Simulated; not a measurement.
Method: DFT PBEsol, scalar-relativistic, plane waves, PAW.

Structure of ScCu:

```
Sc Cu
1.0
     3.20939    0.00000    0.00000
     0.00000    3.20939    0.00000
     0.00000    0.00000    3.20939
Sc Cu
1 1
Cartesian
  1.6047 1.6047 1.6047
  0.0000 0.0000 0.0000
```

Settings: cutoff 420 eV, Γ-centred mesh 14×14×14 on the computed 2-atom cell, Gaussian smearing of 0.10 eV; no spin polarisation.

Levels along Γ–X–M–Γ–R–X | R–M, in eV from the Fermi level, sorted by energy at each point. Points in fractions of the primitive reciprocal vectors: Γ (0.000 0.000 0.000), X (0.000 0.500 0.000), M (0.500 0.500 0.000), R (0.500 0.500 0.500).
```tsv
point	k (1/Å, with 2π)	band 12	band 13	band 14	band 15	band 16	band 17	band 18
Γ	0.000	-3.05	-3.05	-3.05	0.56	0.56	3.36	3.36
-	0.140	-3.06	-3.06	-3.04	0.54	0.55	3.20	3.20
-	0.280	-3.07	-3.07	-3.03	0.51	0.51	2.83	2.83
-	0.419	-3.10	-3.10	-3.01	0.31	0.46	2.40	2.40
-	0.559	-3.12	-3.12	-2.98	-0.17	0.40	2.01	2.01
-	0.699	-3.15	-3.15	-2.96	-0.90	0.34	1.71	1.71
-	0.839	-3.16	-3.16	-2.95	-1.68	0.30	1.51	1.51
X	0.979	-3.17	-3.17	-2.94	-2.09	0.28	1.45	1.45
-	1.119	-3.18	-2.98	-2.97	-2.10	0.35	1.42	1.51
-	1.259	-3.21	-3.04	-2.62	-2.12	0.53	1.34	1.68
-	1.398	-3.26	-3.14	-2.14	-2.12	0.79	1.18	1.92
-	1.538	-3.24	-3.15	-2.13	-1.52	0.93	1.04	2.18
-	1.678	-3.33	-2.90	-2.06	-0.85	0.61	1.18	2.43
-	1.818	-3.38	-2.74	-1.91	-0.20	0.30	1.11	2.60
M	1.958	-3.40	-2.69	-1.82	0.16	0.16	0.96	2.67
-	2.155	-3.36	-2.78	-2.05	-0.21	0.21	1.21	2.57
-	2.353	-3.25	-3.01	-2.68	-0.35	0.33	1.32	2.36
-	2.551	-3.26	-3.12	-3.12	-0.06	0.44	1.29	2.21
-	2.749	-3.18	-3.16	-3.04	0.34	0.50	1.52	2.28
-	2.947	-3.11	-3.10	-3.02	0.49	0.53	2.26	2.62
-	3.144	-3.07	-3.06	-3.04	0.54	0.55	3.04	3.10
Γ	3.342	-3.05	-3.05	-3.05	0.56	0.56	3.36	3.36
-	3.584	-3.07	-3.07	-3.03	0.54	0.54	2.85	3.15
-	3.826	-3.14	-3.14	-3.04	0.55	0.55	2.01	2.62
-	4.069	-3.25	-3.25	-3.18	0.52	0.52	1.69	2.08
-	4.311	-3.38	-3.26	-3.26	0.09	0.09	2.16	2.16
-	4.553	-3.04	-3.04	-2.78	-0.63	-0.63	2.83	2.83
-	4.795	-2.81	-2.81	-1.92	-1.26	-1.26	3.67	3.67
R	5.038	-2.67	-2.67	-1.55	-1.55	-1.55	3.25	4.12
-	5.235	-2.81	-2.73	-1.74	-1.44	-1.32	3.68	3.72
-	5.433	-3.05	-2.98	-2.03	-1.23	-0.80	2.87	3.28
-	5.631	-3.31	-3.25	-2.15	-1.23	-0.19	2.07	2.69
-	5.829	-3.38	-3.26	-2.16	-1.66	0.43	1.36	2.66
-	6.026	-3.29	-3.12	-2.29	-2.14	0.79	0.96	2.18
-	6.224	-3.20	-2.99	-2.85	-2.10	0.41	1.32	1.65
X	6.422	-3.17	-3.17	-2.94	-2.09	0.28	1.45	1.45
R	6.422	-2.67	-2.67	-1.55	-1.55	-1.55	3.25	4.12
-	6.562	-2.78	-2.67	-1.58	-1.49	-1.49	3.49	3.80
-	6.702	-3.07	-2.67	-1.65	-1.32	-1.32	3.12	4.11
-	6.841	-3.45	-2.68	-1.71	-1.05	-1.05	2.40	4.09
-	6.981	-3.46	-2.68	-1.76	-0.70	-0.70	1.78	4.01
-	7.121	-3.43	-2.68	-1.79	-0.32	-0.32	1.33	3.36
-	7.261	-3.41	-2.68	-1.81	0.01	0.01	1.05	2.86
M	7.401	-3.40	-2.69	-1.82	0.16	0.16	0.96	2.67
```

Cost: 1 run of about 0.29 core-minutes, on Arm Neoverse V2 (shared hosts).